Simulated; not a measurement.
The cell is PbO (Pbcm) from a database of computed structures; cell and atoms were relaxed with r2SCAN+rVV10. Around Pb lie 4 O at 2.23–2.46 Å; around O lie 4 Pb at 2.23–2.46 Å.

Space group Pbcm (No. 57). a = 5.930 Å, b = 5.507 Å, c = 4.707 Å, α = 90.00°, β = 90.00°, γ = 90.00°

| atom | site | symmetry | x | y | z |
| --- | --- | --- | --- | --- | --- |
| Pb | 4d | ..m | 0.7298 | 0.4891 | 0.7500 |
| O | 4d | ..m | 0.6330 | 0.0928 | 0.7500 |

3 runs of a PAW code on this cell differ in the functional (and in the settings that go with it). Levels are in eV from each run's valence top; v1 is the last filled band, c1 the first empty one.

Run A, mean stress +0.8 GPa (compression positive):
```tsv
point	v5	v3	v1	c1	c2	c3
Γ	-2.15	-1.31	0.00	4.27	4.88	5.63
X	-2.04	-0.64	-0.07	3.76	4.06	4.71
S	-2.18	-0.68	-0.59	4.17	4.17	5.18
```

Run B, mean stress +0.7 GPa (compression positive):
```tsv
point	v5	v3	v1	c1	c2	c3
Γ	-2.17	-1.32	0.00	4.98	5.59	6.34
X	-2.07	-0.67	-0.07	4.46	4.76	5.41
S	-2.21	-0.69	-0.59	4.87	4.87	5.89
```

Run C, mean stress +1.3 GPa (compression positive):
```tsv
point	v5	v3	v1	c1	c2	c3
Γ	-1.91	-1.25	0.00	3.70	4.30	5.06
X	-1.71	-0.65	-0.02	3.20	3.52	4.16
S	-1.85	-0.64	-0.53	3.62	3.62	4.56
```

Question: Match the runs to r2SCAN, HSE06, PBE0.

Answer: A is HSE06, B is PBE0, C is r2SCAN. In order of the gap: r2SCAN 2.46, HSE06 2.95, PBE0 3.61 eV.

The values are computed, spin-unpolarised, and not measurements.

Spin-orbit coupling is left out; in compounds of Pb, Bi, Tl or Hg it can lower a gap by up to about 1 eV, split its edges or invert the bands.

The stress of a hybrid is loosely converged in these runs.

The meshes of the hybrids are coarse, so their gaps aren't converged to the digits shown.

Cost: 6 timed runs behind this (inputs of 8 atoms) needed 11 s to 5.4 min of wall time each (median 1.8 min), on 4 threads of Intel Xeon Platinum 8259CL (Skylake/Cascade Lake). For example: PBE band structure, 11 s; r2SCAN single point, 18 s; r2SCAN+rVV10 relaxation, 1.9 min; HSE06 single point, 5.2 min; PBE0 single point, 5.4 min. The times give a sense of scale, and aren't a controlled comparison. The hosts were shared, and the program was a development build.
